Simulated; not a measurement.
KMnF3 under changes of volume

One of the cells (14.705 Å³/atom); the others are scaled copies at fixed shape and fractional positions:

```
Mn K F
1.0
     4.18930    0.00000    0.00000
     0.00000    4.18930    0.00000
     0.00000    0.00000    4.18930
Mn K F
1 1 3
Direct
  0.00000 0.00000 0.00000
  0.50000 0.50000 0.50000
  0.00000 0.00000 0.50000
  0.00000 0.50000 0.00000
  0.50000 0.00000 0.00000
```

| Property | Result |
| --- | --- |
| Program | unnamed code |
| Functional | PBEsol |
| Potentials or basis | built-in PAW |
| Cutoff | 420 eV (not typed: the program's choice for these potentials) |
| k mesh | 6 × 6 × 6 |
| Occupations | fermi-dirac, width 0.05 eV |
| Spin | collinear spin, ferromagnetic start |
| Starting moments | [4.0, 0.0, 0.0, 0.0, 0.0] μB |

| volume (Å³/atom) | energy over the lowest point (meV/atom) | pressure (GPa) | gap on the mesh (eV) |
| --- | --- | --- | --- |
| 13.822 | 10.21 | 4.4 | 0.94 |
| 14.116 | 3.76 | 2.6 | 0.98 |
| 14.411 | ? | ? | ? |
| 14.705 | 0.00 | -0.4 | 1.07 |
| 14.999 | 1.91 | -1.7 | 1.11 |
| 15.293 | 6.13 | -2.8 | 1.15 |
| 15.587 | 12.21 | -3.8 | 1.19 |

Problem. What does the run at 14.411 Å³/atom give?

Solution. Energy over the lowest point 0.52 meV/atom; pressure 1.0 GPa; gap on the mesh 1.02 eV.

Worked out: A Birch-Murnaghan fit of order 3 (a polynomial in V^(-2/3)) to the other rows has its minimum at 14.61 Å³/atom with B0 = V·E''(V) = 69 GPa and B' = 5.0. It gives 0.47 meV/atom at 14.411 Å³/atom, against the run's 0.52, and -dE/dV = 1.0 GPa, against 1.0. A straight line through the other rows of the gap, of slope 2.09 eV per unit of ln V, gives 1.03 eV, against the run's 1.02.

Energies are extrapolated to zero smearing.

Caveats: a cell with one magnetic atom can't hold antiferromagnetic order, which such compounds often take; the PAW data sets come from PBE, with cores solved anew for the run's functional, which leaves a small shift of forces and pressure.

A mesh can miss the band edges.

Cost: 7 timed runs behind this (PBEsol single point; inputs of 5 atoms) took 2 to 2.8 s of wall time each (median 2.4 s), on 2 threads of Intel Xeon 6975P-C (Granite Rapids). Launch command: `dft run input.yaml --threads 2 --pin off --max-ram 5632MiB --backend cpu --events-out ev --progress --plain --runs-dir out`. The hosts were shared, so the times are rough. The program was a development build.
